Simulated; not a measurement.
HfSi₂ in the ZrSi2-type structure

**What was measured.** A cell as deposited of orthorhombic HfSi2 (space group Cmcm), temperature not stated, from the Crystallography Open Database (1969), has axes, shortest first, 3.641, 3.672, 14.570 Å and 16.23 Å³/atom.

Method: PBE, scalar-relativistic; no spin polarisation; PAW, 420 eV, Γ-centred 8×8×8 mesh, 0.05 eV Gaussian smearing; PAW files: the program's generated set soft_2.

```yaml
crystal:
  lattice:
    - [1.83622, -7.30505, 0.00000]
    - [1.83622, 7.30505, 0.00000]
    - [0.00000, 0.00000, 3.66608]
  atoms:
    - { symbol: Hf, position: [0.60552, 0.39448, 0.25000] }
    - { symbol: Hf, position: [0.39448, 0.60552, 0.75000] }
    - { symbol: Si, position: [0.94591, 0.05409, 0.25000] }
    - { symbol: Si, position: [0.05409, 0.94591, 0.75000] }
    - { symbol: Si, position: [0.25002, 0.74998, 0.25000] }
    - { symbol: Si, position: [0.74998, 0.25002, 0.75000] }
```

The start was a prototype's sites filled with these elements; the Crystallography Open Database holds the compound in this structure.

The geometry was relaxed with PBE and stays fixed; the gap of the first row includes a band path, the others are on their meshes. A negative pressure means that the level wants a smaller cell.

```json
{"level": "PBE", "k-mesh": "8×8×8", "gap (eV)": "metal", "P (GPa)": "0.0", "f electrons (Löwdin)": "13.99", "rough cost (core-min)": "–"}
```

Q: One more run on this cell gave a gap of zero (metallic), a pressure of -1.9 GPa. Which level was it?
A. r²SCAN (8×8×8, 500 eV)
B. PBEsol (8×8×8)
C. LDA (8×8×8)
D. PBE with spin–orbit coupling (8×8×8)

A: A.

Q: One more run on this cell gave a gap of zero (metallic), a pressure of -0.2 GPa. Which level was it?
A. LDA (8×8×8)
B. r²SCAN (8×8×8, 500 eV)
C. PBE with spin–orbit coupling (8×8×8)
D. PBEsol (8×8×8)

A: C.

The levels offered and not asked for:
```csv
level,k-mesh,gap (eV),P (GPa),f electrons (Löwdin),rough cost (core-min)
LDA,8×8×8,metal,-7.0,13.99,0.27
PBEsol,8×8×8,metal,-4.0,13.99,0.26
```

**Reading the ladder.**

To first order a pressure P at this geometry moves the equilibrium volume by ΔV/V ≈ P/B0, with B0 = 125 GPa from PBE's equation of state: r²SCAN −1.89/125.5 = −1.5 %, about 16.1 Å³/atom; PBEsol −4.04/125.5 = −3.2 %, about 15.9 Å³/atom; LDA −7.02/125.5 = −5.6 %, about 15.5 Å³/atom (from 16.39). These are estimates, not relaxations.

The database's cell has 16.23 Å³/atom; among these estimates r²SCAN comes closest.

The pressures rise from LDA over PBEsol to PBE. The gradient terms favour an uneven density and so weaken the binding; PBEsol's are smaller than PBE's, and LDA has none.

**Against experiment.** PBE gives 3.666, 3.672, 14.610 Å and 16.39 Å³/atom, +1.0 % in volume (+0.3 % in length) from the database's cell. PBE usually overestimates volumes by a few per cent.

Pressures are a third of the stress tensor's trace; costs are rough, on shared cores (Intel(R) Xeon(R) 6975P-C (Granite Rapids)).
